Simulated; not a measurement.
Relaxing As$_{2}$Ru

Computed with DFT LDA, scalar-relativistic, plane waves, PAW. Run with 420 eV cutoff, 8×6×12 k-mesh, Gaussian smearing of 0.02 eV, no spin polarisation.

What was changed: relaxed at 40 GPa.

Other phases may be more stable at this pressure.

Command:

```bash
dft run input.yaml --threads 1 --pin off --max-ram 2560MiB --backend cpu --events-out ev --progress --plain --runs-dir out
```

Input:

```yaml
crystal:
  lattice:
    - [5.1371841176, 0.0, 0.0]
    - [0.0, 5.8295633008, 0.0]
    - [0.0, 0.0, 2.7637366608]
  atoms:
    - { symbol: As, position: [0.1673849217, 0.3646896712, 0.0] }
    - { symbol: As, position: [0.8326150783, 0.6353103288, 0.0] }
    - { symbol: As, position: [0.6673849217, 0.1353103288, 0.5] }
    - { symbol: As, position: [0.3326150783, 0.8646896712, 0.5] }
    - { symbol: Ru, position: [0.0, 0.0, 0.0] }
    - { symbol: Ru, position: [0.5, 0.5, 0.5] }
basis:
  ecutwfc: 420
kpoints:
  mp_grid: { grid: [8, 6, 12] }
hamiltonian:
  xc: lda
scf:
  occupations: { method: gaussian, width: 0.02 }
output:
  forces: true
  stress: true
  eigenvalues: true
relax:
  adjacent_minimum: "off"
  f_tol: 0.008
  max_steps: 50
  cell: { stress_tol: 0.08, p_target: 40.0 }
```

F is the free energy. Steps run on the plane waves of an earlier cell, but the last one, and at times one on the way, on a freshly chosen basis, so a repeated geometry can differ a little in energy. The relaxation lowers the enthalpy F + PV at the target pressure, so F itself can rise.

Steps:

| step | F − F(1) (eV) | largest force component (eV/Å) | V (Å³/atom) | P (GPa) |
| --- | --- | --- | --- | --- |
| 1 | 0.0000 | 0.303 | 13.795 | 42.62 |
| 2 | -0.1270 | 0.036 | 13.871 | 39.45 |
| 3 | -0.1386 | 0.017 | 13.875 | 39.73 |
| 4 | -0.1212 | 0.012 | 13.864 | 40.01 |
| 5 | -0.1209 | 0.002 | 13.863 | 40.01 |
| 6 | -0.1210 | 0.002 | 13.863 | 40.01 |

Relaxed structure:

```xyz
6
Lattice="5.1636 0.0000 0.0000 0.0000 5.8602 0.0000 0.0000 0.0000 2.7489" Properties=species:S:1:pos:R:3 pbc="T T T"
As    0.8518    2.1356    0.0000
As    4.3118    3.7246    0.0000
As    3.4336    0.7945    1.3744
As    1.7300    5.0657    1.3744
Ru    0.0000    0.0000    0.0000
Ru    2.5818    2.9301    1.3744
```

The structure is orthorhombic, space group Pnnm (No. 58). The conventional cell has a = 5.164 Å, b = 5.860 Å, c = 2.749 Å, α = 90.00°, β = 90.00°, γ = 90.00°. As (site symmetry m) is surrounded by 3 Ru at 2.30 to 2.35 Å and 1 As at 2.33 Å. Around Ru (site symmetry 2/m) lie 6 As at 2.30 to 2.35 Å.

The run converged. It took 4.1 min on 1 thread of Arm Neoverse V1, on a shared host, peak memory 0.69 GiB.